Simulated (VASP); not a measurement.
ZrO2: equation of state with PBE

The system is ZrO2.

```
Zr O
1.0
     5.26000    0.00000    0.00000
     0.00000    5.06800    0.00000
     0.00000    0.00000    5.07700
Zr O
4 8
Direct
  0.53000 0.73300 0.25000
  0.47000 0.26700 0.75000
  0.03000 0.26700 0.25000
  0.97000 0.73300 0.75000
  0.72900 0.46300 0.50000
  0.27100 0.53700 0.00000
  0.22900 0.53700 0.50000
  0.77100 0.46300 0.00000
  0.86100 0.93200 0.39400
  0.13900 0.06800 0.89400
  0.36100 0.06800 0.39400
  0.63900 0.93200 0.89400
```

Measurements of this composition are mostly on another form, of space group No. 14.

```json
{
 "Program": "VASP 6.6.1",
 "Task": "equation of state",
 "Functional": "PBE",
 "Potentials or basis": "VASP PAW PBE potentials, release 64 (Zr_sv, O)",
 "Cutoff": "520 eV",
 "k mesh": "5 × 5 × 5",
 "Occupations": "fermi-dirac, width 0.05 eV",
 "Spin": "no spin polarisation"
}
```

```json
{
 "Equilibrium volume": "11.60 Å³/atom",
 "Bulk modulus at fixed shape and positions": "229 GPa",
 "Pressure derivative of the bulk modulus": "4.2"
}
```

Energy against volume, from the lowest point:
```csv
volume (Å³/atom),energy (meV/atom)
10.602,70.99
10.827,40.72
11.053,19.36
11.278,6.05
11.504,0.00
11.730,0.51
11.955,6.93
```

All runs of the series together: 13 min on 1 thread of Intel(R) Xeon(R) 6975P-C (Granite Rapids), with other jobs on the host.

Caveat: the cell was scaled at fixed shape and fractional positions, which overstates the stiffness of a crystal with free parameters, most of all of layers and chains.
